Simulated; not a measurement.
# NiSe (Sederholmite) (P6_3/mmc): further runs, part 2 of 2

**3. Band structure, PBE, non-collinear spin, ferromagnetic start, spin-orbit coupling**

File input.yaml:

```yaml
crystal:
  lattice:
    - [3.6613, 0.0, 0.0]
    - [-1.83065, 3.1707788109, 0.0]
    - [0.0, 0.0, 5.3562]
  atoms:
    - { symbol: Se, position: [0.6666666667, 0.3333333333, 0.75] }
    - { symbol: Se, position: [0.3333333333, 0.6666666667, 0.25] }
    - { symbol: Ni, position: [0.0, 0.0, 0.5], spin: 0.999, spin_axis: [0.577, 0.577, 0.577] }
    - { symbol: Ni, position: [0.0, 0.0, 0.0], spin: 0.999, spin_axis: [0.577, 0.577, 0.577] }
hamiltonian:
  xc: pbe
  pseudopotentials: { kind: paw_fr }
magnetization:
  noncollinear: true
  spin_orbit: true
kpoints:
  mp_grid: { grid: [6, 6, 4] }
  band_path:
    path:
      - [[0.0, 0.0, 0.0], [0.5, 0.0, 0.0], [0.3333333333, 0.3333333333, 0.0], [0.0, 0.0, 0.0], [0.0, 0.0, 0.5], [0.5, 0.0, 0.5], [0.3333333333, 0.3333333333, 0.5], [0.0, 0.0, 0.5]]
      - [[0.5, 0.0, 0.5], [0.5, 0.0, 0.0]]
      - [[0.3333333333, 0.3333333333, 0.0], [0.3333333333, 0.3333333333, 0.5]]
    npoints: 14
scf:
  occupations: { method: fermi_dirac, width: 0.05 }
  n_extra_bands: 10
output:
  forces: true
  stress: true
  eigenvalues: true
  fatbands: true
```

Potentials or basis: built-in PAW.

Launch:

```bash
$ dft run input.yaml --threads 2 --pin off --max-ram 5632MiB --backend cpu --events-out ev --progress --plain --runs-dir out
```

The log of the run:

```text
Warning: output.stress: scf.convergence.dr2_threshold = 1e-7 eV (the SCF's general default) is looser than the 4e-10 eV advised for a printed stress (1e-10 eV for each atom of the cell: 4). What an SCF threshold leaves in a stress goes as its square root, and in the free energy as the threshold itself, and one threshold admits the most on a small cell: of the crystals measured, under no hybrid functional and no lock of the moments, on runs that ended without the residual-converged pass, on stresses that held no estimate of that error, the worst erred by over 100 MPa in a component at 1e-7 eV an atom and by under 5 at 1e-10. Set scf.convergence.dr2_threshold to 4e-10 eV or tighter. The threshold is an SCF's pass mark: one that does not reach it within its budget of iterations ends unconverged, or closes short of it on a stop that the run arms, and scf.convergence.dr2_threshold's page says what that costs each kind of run
Warning: RAYON_NUM_THREADS=2 ignored (pool sized by the plan → 2); use --threads N
scf.n_extra_bands = 10 over 68 filled bands (N_el = 68.0): the run solves 78 bands
Engine: dft, x86_64-unknown-linux-gnu
Pseudopotentials: kind: paw_fr
Pseudopotential: Se, paw_fr, valence charge 16, recommended cutoff 420 eV (normal), Se.paw#standard-fr
Pseudopotential: Ni, paw_fr, valence charge 18, recommended cutoff 420 eV (normal), Ni.paw#standard-fr
Functional definition: PBE
  parameter kappa = 0.804
  parameter beta = 0.06672455060314922
  exchange = pbe_x(kappa = kappa, mu = beta*pi^2/3)
  correlation = pbe_c(beta = beta)
Crystal: 4 atoms, lattice volume = 62.181 Å³
Basis set: ecut = 420 eV, 1193 PW (Γ), exchange–correlation on 50×50×72 points (8 copies of the dense FFT grid, shifted against one another)
Bands: 78, of which v1, the nominal top of the filled ones, is band 68 counted from 1 (67 counted from 0)
Symmetry: 2 space group operations
Magnetic group: BNS 2.4 (UNI 4), of the structure as read, at distance tolerance 4.0e-5 Å
k-points: 76 of 144
Projection manifold: j_resolved (fully-relativistic pseudo-atomic orbitals)
Non-local potential: Se, projectors of the file, l = 0: 2, l = 1: 4, l = 2: 6, l = 3: 2
Non-local potential: Ni, projectors of the file, l = 0: 3, l = 1: 4, l = 2: 6, l = 3: 2
PAW form: soft (Blöchl's): semilocal exchange-correlation on the pseudo side does not see the compensation charge
PAW one-centre angular grid: Se, 590 points (default); XC on 96 Gauss nodes
PAW one-centre angular grid: Ni, 590 points (default); XC on 64 Gauss nodes
Initial density: superposition of atomic densities (chi_scale 0.1, normalization cell)
Starting moments: Σ|m| = 1.998 μB on 2 of 4 sites
Initial wavefunctions: pseudopotential atomic-orbital guess
Functional: x = pbe(κ = 0.804, μ = 0.2195149727645171), c = pbe(β = 0.06672455060314922)
SCF iter   1: F=—  HF=-22621.399454 eV  |F-HF|=—  |Δ(HF+E_count)|=         —  Δρ=1.80e-1  dr2=1.70e1  dr2_m=2.06e0  ethr=3.10e-3  |M|=5.53e-1 ∫|m|=5.62e-1 μB  |m|>n=0.0e0 m-floor=0.0e0 τ_xc=2.4e-16 mc-row=0.0e0  β_m=0.30  ⟨swp⟩=7.3  Hψ=27589  notcnv=0  defer=30
[... 33 lines left out ...]
NSCF: frozen V_eff on 129 k-points
SCF converged after 29 iterations
Magnetization: |M| = 0.0000 μB,  M = (+0.0000, +0.0000, -0.0000) μB
Absolute magnetization: 0.0005 μB (∫|m|, with the PAW one-centre terms)
  site 0: m = (+0.0000, +0.0000, -0.0000) μB, |m| = 0.0000 μB  (R = 1.03 Å)
  site 1: m = (+0.0000, +0.0000, -0.0000) μB, |m| = 0.0000 μB  (R = 1.03 Å)
  site 2: m = (+0.0002, +0.0002, -0.0000) μB, |m| = 0.0002 μB  (R = 1.03 Å)
  site 3: m = (-0.0002, -0.0002, +0.0000) μB, |m| = 0.0002 μB  (R = 1.03 Å)
Free energy (F): -22619.460277 eV
Harris-Foulkes:  -22619.460277 eV  (|F-HF|=8.35e-9)
Internal energy: -22619.429795 eV  (E = F + TS)
E sigma→0 (E₀):  -22619.445036 eV
Entropy (-TS):   -0.030481 eV (-7.620 meV/atom)
Fermi energy:    14.012931 eV
--- Per-component energies (eV) ---
  E_band       = -1324.703892
  E_kinetic    = 804.104070
  E_local      = -12139.525224  (includes V_loc(G=0)·N_el)
  E_nonlocal   = 97.494297
  E_hartree    = 5482.889495
  E_xc         = -376.709897
  E_vxc        = -413.548232  (∫ρ·V_xc dr)
  E_paw        = -7097.591405  (= ΣΔE_a)
  E_vpaw       = -639.005096  (= ΣTr[D̂ρ^β])
  E_aug_tail   = -0.000131  (compensation charges beyond the density's cutoff)
  E_ewald      = -9390.091001
  E_smearing   = -0.030481  (= −TS)
  E_closure    = -0.000000  (closes the sum)
  Σ components = -22619.460277   (vs F -22619.460277, Δ=0.00e0)
--- Forces (eV/Å), atoms counted from 1 ---
  atom   1  Se    -0.00000014    -0.00000001     0.00002126
  atom   2  Se     0.00000014     0.00000001    -0.00002126
  atom   3  Ni     0.00000000     0.00000000     0.00000000
  atom   4  Ni     0.00000000     0.00000000     0.00000000
  max |Σ_I F_I| component: 0.00e0 eV/Å
--- Stress (GPa, compression-positive) ---
        0.860713      -0.000001      -0.000002
       -0.000001       0.860713      -0.000001
       -0.000002      -0.000001      -2.212069
  P = ⅓ Tr σ = -0.1635 GPa (-1.635 kbar)
--- Band table (eV; the first three rows and the last of 76) ---
  k-point 0: bands = ["-89.0886", "-89.0886", "-89.0844", "-89.0844", "-50.9983", "-50.9983", "-50.9853", "-50.9853", "-48.8179", "-48.8179", "-48.8069", "-48.8069", "-48.8018", "-48.8018", "-48.7826", "-48.7826", "-35.0169", "-35.0168", "-35.0161", "-35.0161", "-35.0136", "-35.0136", "-35.0120", "-35.0120", "-34.1237", "-34.1237", "-34.1235", "-34.1235", "-34.1222", "-34.1222", "-34.1200", "-34.1200", "-34.1191", "-34.1191", "-34.1180", "-34.1180", "-1.5396", "-1.5396", "0.7179", "0.7179", "6.8367", "6.8367", "9.5598", "9.5598", "9.6608", "9.6608", "11.1531", "11.1531", "11.7594", "11.7594", "11.7801", "11.7801", "11.9795", "11.9795", "12.1026", "12.1026", "12.5724", "12.5724", "12.7340", "12.7340", "12.8080", "12.8080", "12.9294", "12.9294", "13.7980", "13.7980", "14.0701", "14.0701", "15.5368", "15.5368", "15.6216", "15.6216", "17.0674", "17.0674", "17.3579", "17.3579", "20.4233", "20.4233"]
  k-point 1: bands = ["-89.0880", "-89.0880", "-89.0850", "-89.0850", "-50.9964", "-50.9964", "-50.9872", "-50.9872", "-48.8128", "-48.8128", "-48.8061", "-48.8061", "-48.8025", "-48.8025", "-48.7879", "-48.7879", "-35.0167", "-35.0167", "-35.0163", "-35.0163", "-35.0134", "-35.0134", "-35.0123", "-35.0123", "-34.1237", "-34.1237", "-34.1236", "-34.1236", "-34.1219", "-34.1219", "-34.1204", "-34.1204", "-34.1190", "-34.1190", "-34.1181", "-34.1181", "-1.3017", "-1.3017", "0.2362", "0.2362", "7.7102", "7.7102", "9.7603", "9.7603", "9.8581", "9.8581", "11.1221", "11.1221", "11.2223", "11.2223", "11.2738", "11.2738", "11.8905", "11.8905", "11.9031", "11.9031", "12.4781", "12.4781", "12.4876", "12.4876", "12.8248", "12.8248", "13.3525", "13.3525", "13.6858", "13.6858", "13.8590", "13.8590", "15.3376", "15.3376", "15.4400", "15.4400", "17.6470", "17.6470", "18.3959", "18.3959", "20.4400", "20.4400"]
  k-point 2: bands = ["-89.0867", "-89.0866", "-89.0864", "-89.0863", "-50.9918", "-50.9918", "-50.9917", "-50.9917", "-48.8044", "-48.8043", "-48.8043", "-48.8043", "-48.8005", "-48.8004", "-48.8003", "-48.8003", "-35.0165", "-35.0165", "-35.0165", "-35.0165", "-35.0128", "-35.0128", "-35.0128", "-35.0128", "-34.1237", "-34.1237", "-34.1237", "-34.1237", "-34.1211", "-34.1211", "-34.1211", "-34.1211", "-34.1185", "-34.1185", "-34.1185", "-34.1185", "-0.6378", "-0.6378", "-0.6378", "-0.6378", "9.6460", "9.6460", "9.6460", "9.6460", "10.3447", "10.3447", "10.3447", "10.3447", "10.4263", "10.4263", "10.4263", "10.4263", "12.1661", "12.1661", "12.1661", "12.1661", "12.1758", "12.1758", "12.1759", "12.1759", "12.6095", "12.6096", "12.6096", "12.6097", "14.6987", "14.6987", "14.6987", "14.6987", "14.8421", "14.8421", "14.8421", "14.8421", "18.6927", "18.6927", "18.6928", "18.6928", "20.8640", "20.8640"]
  k-point 75: bands = ["-89.0866", "-89.0866", "-89.0863", "-89.0863", "-50.9923", "-50.9922", "-50.9922", "-50.9922", "-48.8053", "-48.8053", "-48.8053", "-48.8052", "-48.8007", "-48.8006", "-48.8005", "-48.8005", "-35.0162", "-35.0162", "-35.0162", "-35.0162", "-35.0127", "-35.0127", "-35.0127", "-35.0127", "-34.1231", "-34.1231", "-34.1231", "-34.1231", "-34.1213", "-34.1213", "-34.1213", "-34.1213", "-34.1181", "-34.1181", "-34.1181", "-34.1181", "0.3929", "0.3929", "0.3929", "0.3929", "7.0543", "7.0543", "7.0543", "7.0543", "10.0490", "10.0490", "10.0491", "10.0491", "10.4191", "10.4191", "10.4192", "10.4192", "12.0399", "12.0399", "12.0401", "12.0401", "12.4615", "12.4615", "12.4616", "12.4616", "12.6042", "12.6042", "12.6043", "12.6043", "13.7800", "13.7801", "13.7803", "13.7803", "14.3974", "14.3974", "14.3977", "14.3977", "17.5645", "17.5645", "17.5645", "17.5645", "20.6738", "20.6738"]
```

It took 79 s on 2 threads of AMD EPYC 9R45 (Zen 5), shared host; peak memory 1 GiB.

Results:

```yaml
Free_energy: -22619.4603 eV
Pressure: -0.2 GPa
Band_gap_on_the_k_mesh: none (metal or under the smearing width)
Net_moment: 0.00 μB per cell
Absolute_moment: 0.00 μB per cell
```

Levels at the corners of the path, in eV from the Fermi level:
```tsv
point	band 64	band 65	band 66	band 67	band 68	band 69	band 70	band 71	band 72	band 73
Γ	-1.08	-0.21	-0.21	0.06	0.06	1.52	1.52	1.61	1.61	3.05
M	-1.24	-1.18	-1.18	-0.81	-0.81	0.65	0.65	1.80	1.80	4.30
K	-1.29	-0.73	-0.73	-0.61	-0.61	-0.25	-0.25	-0.22	-0.22	2.72
Γ	-1.08	-0.21	-0.21	0.06	0.06	1.52	1.52	1.61	1.61	3.05
A	-1.40	0.69	0.69	0.69	0.69	0.83	0.83	0.83	0.83	4.68
L	-1.41	-0.23	-0.23	-0.23	-0.23	0.38	0.38	0.38	0.38	3.55
H	-1.23	-1.16	-1.16	-1.06	-1.06	1.56	1.56	1.62	1.62	5.56
A	-1.40	0.69	0.69	0.69	0.69	0.83	0.83	0.83	0.83	4.68
L	-1.41	-0.23	-0.23	-0.23	-0.23	0.38	0.38	0.38	0.38	3.55
M	-1.24	-1.18	-1.18	-0.81	-0.81	0.65	0.65	1.80	1.80	4.30
K	-1.29	-0.73	-0.73	-0.61	-0.61	-0.25	-0.25	-0.22	-0.22	2.72
H	-1.23	-1.16	-1.16	-1.06	-1.06	1.56	1.56	1.62	1.62	5.56
```

Moments on the atoms (μB; x, y, z):
```
Se  0.00 0.00 0.00
Se  0.00 0.00 0.00
Ni  0.00 0.00 0.00
Ni  0.00 0.00 0.00
```

Caveat: the starting moments weren't kept; the thresholds are loose for stress. With open d or f shells a metallic result of PBE can be an artefact of self-interaction; +U or a hybrid may open a gap.
